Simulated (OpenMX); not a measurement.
NdSb:

```
Nd Sb
1.0
     0.00000    3.16900    3.16900
     3.16900    0.00000    3.16900
     3.16900    3.16900    0.00000
Nd Sb
1 1
Direct
  0.00000 0.00000 0.00000
  0.50000 0.50000 0.50000
```

| Quantity | Value |
| --- | --- |
| Program | OpenMX 3.8.5 |
| Task | single point |
| Functional | PBE |
| Potentials or basis | OpenMX 2013 PBE set, Nd8.0-s3p2d2f1, Sb7.0-s3p2d2, grid cutoff 500 Ry |
| k mesh | 7 × 7 × 7 |
| Occupations | fermi-dirac, width 0.05 eV |
| Spin | collinear spin, ferromagnetic start |
| Starting moments | [3.0, 0.0] μB |

On this cell: pressure 3.2 GPa; largest force zero by symmetry; net moment 3.19 μB per cell; site moments Nd +3.31; Sb -0.12 μB; band gap on the k mesh none (metal or under the smearing width).

The same run follows on a disturbed copy (atoms moved at random, drawn with an rms of 0.05 Å):

```
Nd Sb
1.0
     0.00000    3.16900    3.16900
     3.16900    0.00000    3.16900
     3.16900    3.16900    0.00000
Nd Sb
1 1
Direct
  0.98957 0.99864 0.01109
  0.50657 0.50802 0.49630
```

What does the disturbed cell give?

The energy (extrapolated to zero smearing) moves by +8.6 meV/atom; pressure 3.3 GPa; largest force 0.426 eV/Å; net moment 3.19 μB per cell; site moments Nd +3.31; Sb -0.12 μB; band gap on the k mesh none (metal or under the smearing width).

Forces on the atoms (eV/Å):
```
Nd  -0.088  0.033  0.411
Sb   0.079 -0.036 -0.418
```

Caveats: the magnetic or orbital state may not be the lowest; spin-orbit coupling is left out, which moves the levels of the heavy elements; the basis of atomic orbitals isn't converged, which shifts pressures, moduli and gaps; without U or exact exchange the f levels are misplaced, which can close gaps and shift moments and volumes.

Timing: of two timed runs behind this (PBE single point; inputs of 2 atoms), the shorter took 5 min of wall time and the longer 7.6 min, on one thread of Arm Neoverse V2. Launch command: `openmx NdSb.dat -nt 1 > NdSb.std`. The hosts were shared with other jobs, which can slow a run.
